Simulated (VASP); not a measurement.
## Mg3Sb2: relaxation of cell and atoms with BLYP

Mg3Sb2:

```xyz
5
Lattice="4.5820 0.0000 0.0000 -2.2910 3.9681 0.0000 0.0000 0.0000 7.2440" Properties=species:S:1:pos:R:3 pbc="T T T"
Sb    2.2910    1.3227    5.5417
Sb    0.0000    2.6454    1.7023
Mg    0.0000    0.0000    0.0000
Mg    2.2910    1.3227    2.6803
Mg    0.0000    2.6454    4.5637
```

```
Program                : VASP 6.6.1
Task                   : relaxation of cell and atoms
Functional             : BLYP
Potentials or basis    : VASP PAW PBE potentials, release 64 (Sb, Mg)
Cutoff                 : 600 eV
k mesh                 : 7 × 7 × 4
Occupations            : fermi-dirac, width 0.05 eV
Spin                   : no spin polarisation
Further INCAR settings : ALGO = Normal; EDIFF = 1e-06; IBRION = 2; EDIFFG = -0.02; NSW = 60; ISIF = 3
```

```yaml
Relaxed_volume: 27.94 Å³/atom
Relaxed_cell: a = 4.653 Å, b = 4.653 Å, c = 7.451 Å, α = 90.00°, β = 90.00°, γ = 120.00°
Space_group_after_relaxing_to_0.05_Å: P-3m1 (No. 164)
Energy_gained_by_relaxing: 15.8 meV/atom
Ionic_steps: 6
Pressure_after_relaxing: 0.0 GPa
Largest_force_after_relaxing: 0.016 eV/Å
Band_gap_on_the_k_mesh: 0.29 eV, indirect (least direct gap 0.97 eV)
```

Forces on the atoms (eV/Å):
```
Sb   0.000  0.000  0.009
Sb   0.000  0.000 -0.009
Mg   0.000  0.000  0.000
Mg   0.000  0.000 -0.016
Mg   0.000  0.000  0.016
```

Step by step:
| step | energy change (eV) | largest force (eV/Å) | pressure (GPa) | volume (Å³) |
| --- | --- | --- | --- | --- |
| 1 | 0.0000 | 0.3835 | 2.75 | 131.71 |
| 2 | -0.0772 | 0.0512 | -0.21 | 140.53 |
| 3 | -0.0774 | 0.0545 | -0.07 | 140.06 |
| 4 | -0.0784 | 0.0371 | -0.03 | 139.85 |
| 5 | -0.0787 | 0.0204 | 0.01 | 139.65 |
| 6 | -0.0788 | 0.0159 | -0.01 | 139.69 |

Final structure:
```
CELL_PARAMETERS angstrom
4.65269 0.00000 0.00000
-2.32634 4.02934 0.00000
0.00000 0.00000 7.45114
ATOMIC_POSITIONS crystal
Sb 0.66667 0.33333 0.76832
Sb 0.33333 0.66667 0.23168
Mg 0.00000 0.00000 0.00000
Mg 0.66667 0.33333 0.36820
Mg 0.33333 0.66667 0.63180
```

Levels at points of the mesh, in eV from the valence-band top:
| k point | band 5 | band 6 | band 7 | band 8 | band 9 | band 10 | band 11 | band 12 |
| --- | --- | --- | --- | --- | --- | --- | --- | --- |
| (0.00, 0.00, 0.00) | -0.87 | -0.26 | -0.26 | 0.00 | 0.97 | 1.41 | 3.30 | 3.30 |
| (0.00, 0.00, 0.50) | -0.64 | -0.64 | -0.51 | -0.51 | 1.84 | 2.05 | 2.98 | 2.98 |

Wall time 4.1 min on 1 thread of AMD EPYC 9R45 96-Core Processor (Zen 5) (shared host), peak memory 0.31 GiB.

Caveat: the PAW data sets were made with another functional, which shifts forces and pressure a little; spin-orbit coupling is left out, which moves the levels of the heavy elements; an odd mesh through Γ misses points on the zone boundary, where band edges often lie. BLYP gives volumes clearly too large for solids.
